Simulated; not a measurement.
In2Au:

```xyz
3
Lattice="0.0000 3.2510 3.2510 3.2510 0.0000 3.2510 3.2510 3.2510 0.0000" Properties=species:S:1:pos:R:3 pbc="T T T"
Au    0.0000    0.0000    0.0000
In    4.8765    4.8765    4.8765
In    1.6255    1.6255    1.6255
```

| Quantity | Value |
| --- | --- |
| Program | unnamed code |
| Task | relaxation of cell and atoms |
| Functional | BLYP |
| Dispersion | D3(BJ) |
| Potentials or basis | built-in PAW |
| Cutoff | 420 eV (not typed: the program's choice for these potentials) |
| k mesh | 7 × 7 × 7 |
| Occupations | fermi-dirac, width 0.05 eV |
| Spin | no spin polarisation |

At the start: volume 22.91 Å³/atom.

Task: How do energy, volume and symmetry change on relaxing?

Result: It ends after 5 steps and the volume is 24.50 Å³/atom (+6.9 %); space group Fm-3m (No. 225, to 0.05 Å).

The path:
| step | energy change (eV) | largest force (eV/Å) | volume (Å³) |
| --- | --- | --- | --- |
| 1 | 0.0000 | 0.0000 | 68.72 |
| 2 | -0.0403 | 0.0000 | 76.82 |
| 3 | -0.0652 | 0.0000 | 73.97 |
| 4 | -0.0658 | 0.0000 | 73.49 |
| 5 | -0.0669 | 0.0000 | 73.49 |

Final structure:
```
Au In
1.0
     0.00000    3.32450    3.32450
     3.32450    0.00000    3.32450
     3.32450    3.32450    0.00000
Au In
1 2
Direct
  0.00000 0.00000 0.00000
  0.75000 0.75000 0.75000
  0.25000 0.25000 0.25000
```

Caveat: the plane-wave basis is chosen anew once the cell has moved, so the energies of steps on either side of that aren't comparable; pairwise dispersion overbinds metals, which lowers pressure and volume; the PAW data sets come from PBE, with cores solved anew for the run's functional, which leaves a small shift of forces and pressure.

The BLYP+D3(BJ) cell relaxation behind this (3 atoms in its input) took 3.7 s of wall time on 2 threads of Intel Xeon Platinum 8488C (Sapphire Rapids), with a peak memory of 0.46 GiB. The command was `dft run input.yaml --threads 2 --pin off --max-ram 5632MiB --backend cpu --events-out ev --progress --plain --runs-dir out`. The host was shared, so the time is rough. The program was a development build.
